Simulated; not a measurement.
# W2C: varying the input, part 2 of 2

Aim: change settings of a sound input for W2C at random, sound and unsound, see how each run ends, and step back from each failure until it runs.

DFT PBE, scalar-relativistic, plane waves, PAW for the reference; the trials change it, as their inputs show.

These settings were drawn at random to show what each does; none of the numbers is a converged property of the crystal.

The input of step 2, to which the differences refer:

```yaml
crystal:
  lattice:
    - [3.070045642, 0.0, 0.0]
    - [-1.535022821, 2.6587375167, 0.0]
    - [0.0, 0.0, 4.678428]
  atoms:
    - { symbol: W, position: [0.33333333, 0.66666667, 0.746331] }
    - { symbol: W, position: [0.66666667, 0.33333333, 0.253669] }
    - { symbol: C, position: [0.0, 0.0, 0.0] }
basis:
  ecutwfc: 420
kpoints:
  mp_grid: { grid: [6, 6, 4] }
hamiltonian:
  xc: pbe
scf:
  occupations: { method: gaussian, width: 0.1 }
output:
  forces: true
  stress: true
  eigenvalues: true
```

## (6) Trial 4

Input file input.yaml:

```yaml
crystal:
  lattice:
    - [3.070045642, 0.0, 0.0]
    - [-1.535022821, 2.6587375167, 0.0]
    - [0.0, 0.0, 4.678428]
  atoms:
    - { symbol: W, position: [0.3333333333, 0.6666666667, 0.746331] }
    - { symbol: W, position: [0.6666666667, 0.3333333333, 0.253669] }
    - { symbol: C, position: [0.0, 0.0, 0.0] }
basis:
  ecutwfc: 420
kpoints:
  mp_grid: { kspacing: 0.83 }
hamiltonian:
  xc: pbe
  dispersion: d2
scf:
  occupations: { method: tetrahedron }
  max_iter: 61
output:
  forces: true
  stress: true
  eigenvalues: true
```

On the command line:

```bash
$ dft run input.yaml --threads 1 --pin off --max-ram 1331MiB --backend cpu --events-out ev --progress --plain --runs-dir out
```

What it wrote:

```text
Error: YAML parse error: error: line 16 column 15: hamiltonian.dispersion: `d2` is not `none`, `rvv10`, `d3bj`, `d3bjatm`, `d4` or a map `{method: …, s8: …, a1: …, a2_bohr: …}` (numbers without units, a2 in bohr) or `{method: …, functional: …}`
  --> <input>:16:15
   |
14 | hamiltonian:
15 |   xc: pbe
16 |   dispersion: d2
   |               ^ hamiltonian.dispersion: `d2` is not `none`, `rvv10`, `d3bj`, `d3bjatm`, `d4` or a map `{method: …, s8: …, a1: …, a2_bohr: …}` (numbers without units, a2 in bohr) or `{method: …, functional: …}`
17 | scf:
18 |   occupations: { method: tetrahedron }
   |
```

Run time: 0.02 s. Hardware: 1 thread, shared host; peak memory 0.05 GiB.

The program refuses the input.

## (7) Trial 4, with the dispersion correction set back

Edit input.yaml of step 6 so:

```diff
@@ -15,3 +15,2 @@
   xc: pbe
-  dispersion: d2
 scf:
```

On the command line:

```bash
$ dft run input.yaml --threads 1 --pin off --max-ram 1331MiB --backend cpu --events-out ev --progress --plain --runs-dir out
```

What it wrote, cut to the lines that bear on the results:

```text
Warning: output.forces, output.stress, relax.cell or npt_langevin: where a Kohn–Sham band that disperses or a degenerate level is filled in part under the method tetrahedron, the forces or the stress that this run publishes need not agree with its energy (scf.occupations.method in the [...]
Warning: RAYON_NUM_THREADS=1 ignored (pool sized by the plan → 1); use --threads N
band count auto-derived: 22 (N_el = 32.0; filled up to band 16; 20 by the electrons, moments and atoms)
[...]
Pseudopotentials: kind: paw
Pseudopotential: W, paw, valence charge 14, recommended cutoff 420 eV (normal), W.paw
Pseudopotential: C, paw, valence charge 4, recommended cutoff 420 eV (normal), C.paw
Functional definition: PBE
[...]
Crystal: 3 atoms, lattice volume = 38.187 Å³
Basis set: ecut = 420 eV, 735 PW (Γ), exchange–correlation on 48×48×64 points (8 copies of the dense FFT grid, shifted against one another)
Bands: 22, of which v1, the nominal top of the filled ones, is band 16 counted from 1 (15 counted from 0)
Symmetry: 12 space group operations
[...]
SCF iter   6: F=-21019.965232 eV  HF=-21019.965232 eV  |F-HF|=1.57e-8  |Δ(HF+E_count)|=   7.45e-5  Δρ=1.53e-5  dr2=3.37e-8  ethr=3.13e-10  ⟨swp⟩=5.0  Hψ=650  notcnv=0
[...]
SCF converged after 6 iterations
Stability not checked: this state was not tested for a lower state beside it, because cold or Methfessel-Paxton smearing, or corrected tetrahedra, fill the levels in a way that the test cannot read (fill_not_monotonic; see scf.lower_state_search)
Free energy (F): -21019.965232 eV
[...]
E sigma→0 (E₀):  -21019.965232 eV
Entropy (-TS):   -0.029471 eV (-9.824 meV/atom)
Fermi energy:    21.421757 eV
[...]
--- Forces (eV/Å), atoms counted from 1 ---
  atom   1  W      0.00000000    -0.00000000     0.46533466
  atom   2  W      0.00000000     0.00000000    -0.46533466
  atom   3  C     -0.00000000     0.00000000     0.00000000
[...]
--- Stress (GPa, compression-positive) ---
       13.951429       0.000000       0.000000
       -0.000000      13.951429       0.000000
        0.000000       0.000000     -20.589600
  P = ⅓ Tr σ = 2.4378 GPa (24.378 kbar)
--- Band table (eV; the first three rows and the last of 6) ---
[... band rows left out ...]
[...]
```

It took 1.2 s on 1 thread of an x86-64 CPU, shared host; peak memory 0.29 GiB.

The run converges in 6 SCF iterations on 6 irreducible k-points: energy 171 meV per atom above the reference, pressure 2.44 GPa, largest force 0.465 eV/Å, no gap on the mesh. It warns that forces and stress under tetrahedra may miss the energy's slope.

## (8) Trial 5

Input file input.yaml:

```yaml
crystal:
  lattice:
    - [3.070045642, 0.0, 0.0]
    - [-1.535022821, 2.6587375167, 0.0]
    - [0.0, 0.0, 4.678428]
  atoms:
    - { symbol: W, position: [0.3333333333, 0.6666666667, 0.746331] }
    - { symbol: W, position: [0.6666666667, 0.3333333333, 0.253669] }
    - { symbol: C, position: [0.0, 0.0, 0.0] }
basis:
  ecutwfc: 420
kpoints:
  mp_grid: { grid: [6, 6, 4] }
hamiltonian:
  xc: blyp
scf:
  occupations: { method: gaussian, width: 0.1 }
  max_iter: 30
  convergence: { dr2_threshold: "1e-4 eV" }
output:
  forces: true
  stress: true
  eigenvalues: true
```

On the command line:

```bash
$ dft run input.yaml --threads 1 --pin off --max-ram 1331MiB --backend cpu --events-out ev --progress --plain --runs-dir out
```

What it wrote, cut to the lines that bear on the results:

```text
Warning: scf.convergence.dr2_threshold = 1e-4 eV is looser than this run's default, which is 1e-7 eV or tighter. The error in the forces grows as the threshold's square root, so leave the key out unless less accurate forces are enough
Warning: output.stress: scf.convergence.dr2_threshold = 1e-4 eV is looser than the 3e-10 eV advised for a printed stress (1e-10 eV for each atom of the cell: 3). What an SCF threshold leaves in a stress goes as its square root, and in the free energy as the threshold itself, and one [...]
Warning: RAYON_NUM_THREADS=1 ignored (pool sized by the plan → 1); use --threads N
[...]
Pseudopotentials: kind: paw
Pseudopotential: W, paw, valence charge 14, recommended cutoff 420 eV (normal), W.paw
Pseudopotential: C, paw, valence charge 4, recommended cutoff 420 eV (normal), C.paw
Functional definition: BLYP
[...]
Crystal: 3 atoms, lattice volume = 38.187 Å³
Basis set: ecut = 420 eV, 735 PW (Γ), exchange–correlation on 48×48×64 points (8 copies of the dense FFT grid, shifted against one another)
Bands: 20, of which v1, the nominal top of the filled ones, is band 16 counted from 1 (15 counted from 0)
Symmetry: 12 space group operations
Space group: P-3m1 (ITA 164), of the structure as read, at distance tolerance 3.4e-5 Å
k-points: 24 of 144
[...]
SCF iter   1: F=—  HF=-21069.324557 eV  |F-HF|=—  |Δ(HF+E_count)|=         —  Δρ=1.34e-2  dr2=7.54e-2  ethr=1.77e-3  ⟨swp⟩=5.3  Hψ=2207  notcnv=0
[...]
SCF iter   6: F=-21069.304920 eV  HF=-21069.304920 eV  |F-HF|=1.31e-7  |Δ(HF+E_count)|=   1.71e-6  Δρ=3.13e-5  dr2=1.35e-7  ethr=8.13e-9  ⟨swp⟩=3.1  Hψ=1594  notcnv=0
[...]
SCF converged after 6 iterations
Free energy (F): -21069.304920 eV
[...]
E sigma→0 (E₀):  -21069.301052 eV
Entropy (-TS):   -0.007736 eV (-2.579 meV/atom)
Fermi energy:    21.842049 eV
[...]
--- Forces (eV/Å), atoms counted from 1 ---
  atom   1  W      0.00000000    -0.00000000    -0.21717788
  atom   2  W      0.00000000     0.00000000     0.21717788
  atom   3  C     -0.00000000     0.00000000     0.00000000
[...]
--- Stress (GPa, compression-positive) ---
       10.575307       0.000000       0.000000
        0.000000      10.575307      -0.000000
        0.000000      -0.000000       8.014534
  P = ⅓ Tr σ = 9.7217 GPa (97.217 kbar)
--- Band table (eV; the first three rows and the last of 24) ---
  k-point 0: bands = ["-52.9567", "-52.8810", "-17.6555", "-17.0754", "-17.0754", "-16.9415", "-16.9415", "-16.7752", "7.3497", "13.5443", "16.4162", "16.4162", "17.9925", "20.3783", "20.4609", "20.4609", "20.7532", "20.7532", "22.3217", "22.3217"]
[...]
```

Run time: 2.6 s. Hardware: 1 thread of an x86-64 CPU, shared host; peak memory 0.31 GiB.

The run converges in 6 SCF iterations on 24 irreducible k-points: pressure 9.72 GPa, largest force 0.217 eV/Å, no gap on the mesh. It warns that the SCF threshold is loose for the forces; that the typed SCF threshold is loose for the stress. Forces of this functional on these PAW sets can be off by 10 %.

## (9) The trials side by side

This closing draws on all 2 parts.

```
trial                                                                            keys drawn  first outcome                   set back  last run, energy against the reference (per atom)  its CPU time
    1                                                                the k-points, the task      converged                       none                                           19.2 meV           3 s
    2  the charge, the wavefunction cutoff, the SCF limits, the occupations, the functional      converged                       none                                                n/a         3.6 s
    3                                              the wavefunction cutoff, the occupations      converged                       none                                            907 meV           2 s
    4                              the dispersion correction, the k-points, the occupations        refused  the dispersion correction                                            171 meV         1.2 s
    5                                                        the SCF limits, the functional      converged                       none                                                n/a         2.6 s
```

Of the 5 drawn inputs in this table 4 converged at once. Energies (at zero smearing) are compared only where functional, U, dispersion, potentials, charge, fields and number of atoms are the reference's. The inputs are trials, many of them unsound on purpose. Their numbers show the effect of the settings and aren't properties of the material.
